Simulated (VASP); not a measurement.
# NbIr: band structure with PBE

NbIr:

```
CELL_PARAMETERS angstrom
2.85035 0.00000 0.00000
0.00000 2.85035 0.00000
0.00000 0.00000 3.86100
ATOMIC_POSITIONS crystal
Ir 0.00000 0.00000 0.00000
Nb 0.50000 0.50000 0.50000
```

```json
{"Program": "VASP 6.6.1", "Task": "band structure", "Functional": "PBE", "Potentials or basis": "VASP PAW PBE potentials, release 54 (Ir, Nb_sv)", "Cutoff": "520 eV", "k mesh": "9 × 9 × 7", "Occupations": "fermi-dirac, width 0.05 eV", "Spin": "no spin polarisation", "Further INCAR settings": "ALGO = Fast; EDIFF = 1e-07"}
```

```yaml
Band_gap_along_the_path: none (metal or under the smearing width)
```

Levels at the corners of the path, in eV from the Fermi level:
```tsv
point	band 9	band 10	band 11	band 12	band 13	band 14
Γ	-2.25	-0.94	-0.27	1.53	3.86	4.48
X	-1.80	-1.77	-1.53	-1.02	1.20	2.71
X	-1.80	-1.77	-1.53	-1.02	1.20	2.71
M	1.42	2.08	2.92	2.92	4.29	4.31
M	1.42	2.08	2.92	2.92	4.29	4.31
Γ	-2.25	-0.94	-0.27	1.53	3.86	4.46
Γ	-2.25	-0.94	-0.27	1.53	3.86	4.46
Z	-1.97	-1.33	-1.33	-0.04	1.00	1.82
Z	-1.97	-1.33	-1.33	-0.04	1.00	1.82
R	-2.34	-0.43	0.53	1.29	1.66	3.58
R	-2.34	-0.43	0.53	1.29	1.66	3.58
A	-2.12	-2.12	-1.30	1.43	2.55	5.96
A	-2.12	-2.12	-1.30	1.43	2.55	5.96
Z	-1.97	-1.33	-1.33	-0.04	1.00	1.82
X	-1.80	-1.77	-1.53	-1.02	1.20	2.71
R	-2.34	-0.43	0.53	1.29	1.66	3.58
M	1.42	2.08	2.92	2.92	4.29	4.31
A	-2.12	-2.12	-1.30	1.43	2.55	5.96
```

Wall time 43 s on 1 thread of Intel(R) Xeon(R) 6975P-C (Granite Rapids) (shared host), peak memory 0.17 GiB.

Caveat: the log is that of the step along the path at fixed density, whose energy, stress, charges and moments have no meaning; spin-orbit coupling is left out, which moves the levels of the heavy elements.
